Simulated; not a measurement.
Runs of the program on CoNiO2. The structure is tetragonal, space group P4/mmm (No. 123). The conventional cell has a = 3.014 Å, b = 3.014 Å, c = 4.222 Å, α = 90.00°, β = 90.00°, γ = 90.00°. Ni (site symmetry 4/mmm) is surrounded by 6 O at 2.11 to 2.13 Å. Around Co (site symmetry 4/mmm) lie 6 O at 2.11 to 2.13 Å. Around O (site symmetry 4/mmm) lie 2 Ni at 2.11 Å and 4 Co at 2.13 Å. O (site symmetry 4/mmm) has 2 Co at 2.11 Å and 4 Ni at 2.13 Å as nearest neighbours. The cell comes from a database or a generator and needn't be the stable form of this composition.

```tsv
task	level	cutoff (eV)	basis error allowed	gap on the mesh (eV)	pressure (GPa)	moment (μB)
band structure	r2SCAN	340	0.002 eV/atom	(b)	-3.9	5.00
density of states	PBEsol	340	0.002 eV/atom	none	-11.8	4.56
band structure	LDA	340	0.002 eV/atom	-	-22.3	(a)
single point	PBEsol	369	0.001 eV/atom	none	-11.9	4.56
```

Alike in all rows: potentials or basis all-electron LAPW, scalar-relativistic; spin collinear, ferromagnetic start; cell as given; k mesh 9 × 9 × 6; smearing fermi-dirac 0.05 eV.

Problem. Estimate the missing entries.

Solution. (a) 3.62; (b) 0.53.

Caveats: semilocal functionals often make such compounds metallic where correlation or magnetic order opens a gap, which also shifts bond lengths (some runs).

A k mesh can miss the band edges.

A gap of «none» marks a metal or a gap under the smearing width.

Not every run made on this cell is shown here.

Time and hardware: 4 timed runs behind this (inputs of 4 atoms) took 27 s to 8.8 min of wall time each, on 4 threads of various Arm Neoverse and Intel Xeon processors. Of these: LDA band structure, 35 s; PBEsol single point, 46 s; r2SCAN band structure, 8.8 min. This isn't a like-for-like benchmark. The hosts were shared, so the times are rough. The program was a development build.
